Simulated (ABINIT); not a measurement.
ScTe:

```
Te Sc
1.0
     4.12200    0.00000    0.00000
    -2.06100    3.56976    0.00000
     0.00000    0.00000    6.73500
Te Sc
2 2
Direct
  0.66667 0.33333 0.75000
  0.33333 0.66667 0.25000
  0.00000 0.00000 0.50000
  0.00000 0.00000 0.00000
```

```yaml
Program: ABINIT 10.8.3 (patched build)
Task: single point
Functional: PBE
Potentials_or_basis: JTH PAW PBE v2.0
Cutoff: 408 eV
k_mesh: 8 × 8 × 4
Occupations: fermi-dirac, width 0.05 eV
Spin: no spin polarisation
```

On this cell: pressure 2.9 GPa; largest force under 0.003 eV/Å; band gap on the k mesh none (metal or under the smearing width).

The same run follows on a disturbed copy (atoms moved at random, drawn with an rms of 0.05 Å):

```
Te Sc
1.0
     4.12200    0.00000    0.00000
    -2.06100    3.56976    0.00000
     0.00000    0.00000    6.73500
Te Sc
2 2
Cartesian
  2.0441 1.1818 5.0879
  0.0089 2.3777 1.6862
  0.0268 -0.0281 3.3231
  0.0116 0.0561 0.0201
```

What does the disturbed cell give?

The energy (extrapolated to zero smearing) moves by +9.6 meV/atom; pressure 3.1 GPa; largest force 0.535 eV/Å; band gap on the k mesh none (metal or under the smearing width).

Forces on the atoms (eV/Å):
```
Te   0.220  0.149 -0.331
Te   0.052  0.099 -0.002
Sc  -0.172  0.169  0.477
Sc  -0.101 -0.418 -0.145
```

Stress tensor (GPa, compression positive):
```
 2.63  0.19 -0.13
 0.19  2.45  0.11
-0.13  0.11  4.21
```

Cost: of two timed runs behind this (PBE single point; inputs of 4 atoms), the shorter needed 59 s of wall time and the longer 4.5 min, on one thread of AMD EPYC 7R43 (Zen 3). Launch command: `abinit run.abi > log 2>&1`. The hosts were shared with other jobs.
